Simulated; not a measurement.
Method: DFT PBE, scalar-relativistic, plane waves, PAW. All cells share a 420 eV cutoff and Γ-centred k meshes spaced at most 0.3 Å⁻¹ (0.19 for metals, 2π included).

These are static lattice energies at zero pressure. Larger cells and other orderings weren't all tried, so the list isn't exhaustive. For metals, differences of a few meV/atom aren't resolved. No dispersion correction is applied, so the spacing between layers, chains or molecules is poorly fixed, and with it the volume and density (P Cmce). No run is spin-polarised.

26 distinct structures were compared, and only named types are asked about.

Question: Which is lower for P, the black phosphorus or the grey arsenic (A7) structure, and by how much?

Answer: The black phosphorus structure, by 44 meV/atom. It takes 21.3 Å³/atom against 16.1.

Question: Which is lower for P, the black phosphorus or the simple cubic structure, and by how much?

Answer: The black phosphorus structure, by 90 meV/atom. It takes 21.3 Å³/atom against 14.6.

Question: Which is lower for P, the simple cubic or the grey arsenic (A7) structure, and by how much?

Answer: The grey arsenic (A7) structure, by 46 meV/atom. It takes 16.1 Å³/atom against 14.6.

Cost: 33 of the runs behind this (PBE cell relaxation) took 8.4 s to 9.1 min of wall time each (median 66 s), on 1 to 4 threads of Intel Xeon 6975P-C (Granite Rapids), where recorded. Some hosts were shared with other jobs. The program was a development build.
